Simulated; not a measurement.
Notes on LaCuSO

```yaml
crystal:
  lattice:
    - [3.95127, 0.00000, 0.00000]
    - [0.00000, 3.95127, 0.00000]
    - [0.00000, 0.00000, 8.42155]
  atoms:
    - { symbol: O, position: [0.25000, 0.75000, 0.00000] }
    - { symbol: O, position: [0.75000, 0.25000, 0.00000] }
    - { symbol: S, position: [0.25000, 0.25000, 0.66100] }
    - { symbol: S, position: [0.75000, 0.75000, 0.33900] }
    - { symbol: La, position: [0.25000, 0.25000, 0.14780] }
    - { symbol: La, position: [0.75000, 0.75000, 0.85220] }
    - { symbol: Cu, position: [0.25000, 0.75000, 0.50000] }
    - { symbol: Cu, position: [0.75000, 0.25000, 0.50000] }
```

Method: r2SCAN, no spin polarisation; PAW, plane waves to 500 eV, 7×7×3 Γ-centred mesh, gaussian occupations (width 0.0286 eV), atoms fixed.

Problem. What does the stress say?

Solution. The pressure is 3.3 GPa (compression positive), so with the atoms held at these fractions the cell would first expand.

Problem. What is the formation energy?

Solution. -2.26 eV an atom against the elements' usual phases (free molecules for gases, crystals otherwise, with no correction for O₂ or N₂), so it is bound against them; other compounds may still compete. Relaxing would lower it.

Problem. What is the band gap?

Solution. The gap is 1.96 eV, direct at the points sampled. A semilocal functional usually gives too small a gap.

Problem. What do density and ELF say about some of the short contacts?

Solution. O–La at 2.33 Å: least valence density 0.49 e/Å³ and ELF 0.23 there. S–Cu at 2.40 Å: least valence density 0.41 e/Å³ and ELF 0.20 there. Cu–Cu at 2.79 Å: least valence density 0.18 e/Å³ and ELF 0.15 there. These are pseudo-fields; inside the PAW spheres they differ from the all-electron ones.

Origin: a database entry at a rescaled volume. Caveats: f levels without a U or exact exchange are poorly placed.

The run behind this (8 atoms in its input) took 85 s on one thread (processor not recorded). The program was a development build.
